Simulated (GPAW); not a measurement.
A run of GPAW 26.7.0 is set up as follows.

The input run.py:

```python
from ase.calculators.mixing import SumCalculator
from ase.filters import FrechetCellFilter
from ase.io import read, write
from ase.optimize import BFGS
from dftd3.ase import DFTD3
from gpaw import GPAW, PW

atoms = read('POSCAR')

calc = GPAW(mode=PW(600),
            xc='RPBE',
            kpts={'size': (7, 7, 7), 'gamma': True},
            occupations={'name': 'fermi-dirac', 'width': 0.05},
            nbands=19,
            convergence={'density': 1e-05, 'forces': 0.0001},
            maxiter=150,
            txt='gpaw.txt')
atoms.calc = SumCalculator([calc, DFTD3(method='rpbe', damping='d3bj')])
opt = BFGS(FrechetCellFilter(atoms), trajectory='relax.traj', logfile='-')
done = opt.run(fmax=0.02, steps=60)
calc.write('gs.gpw')
write('result.traj', atoms)
print('Converged:', done)
print('Cell:', atoms.cell.cellpar().round(4))
print('Volume:', round(atoms.get_volume(), 4))
print(atoms.get_scaled_positions().round(5))
```

Contents of POSCAR:

```
TePb
1.0
    0.0000000000      3.2310000000      3.2310000000
    3.2310000000      0.0000000000      3.2310000000
    3.2310000000      3.2310000000      0.0000000000
Pb Te
1 1
Direct
    0.0000000000      0.0000000000      0.0000000000
    0.5000000000      0.5000000000      0.5000000000
```

Potentials or basis: the program's PAW data sets (release 1.2.1) made for this functional, pw.

Launch:

```sh
$ OMP_NUM_THREADS=1 python run.py
```

(1) What does it give for the relaxed volume?

(2) What does it give for the space group after relaxing (to 0.05 Å)?

(3) Estimate the relaxed cell.

Results:

(1) 26.75 Å³/atom.

(2) Fm-3m (No. 225).

(3) a = 4.229 Å, b = 4.229 Å, c = 4.229 Å, α = 60.00°, β = 60.00°, γ = 60.00°.

Caveat: the real-space grid changes only in steps as the cell moves; the volume moved by over 15 % at a fixed basis, so the end points are rough.

Cost: the RPBE+D3(BJ) cell relaxation behind this (2 atoms in its input) took 72 s (wall time) on one thread of Arm Neoverse V2. The host was shared with other jobs.
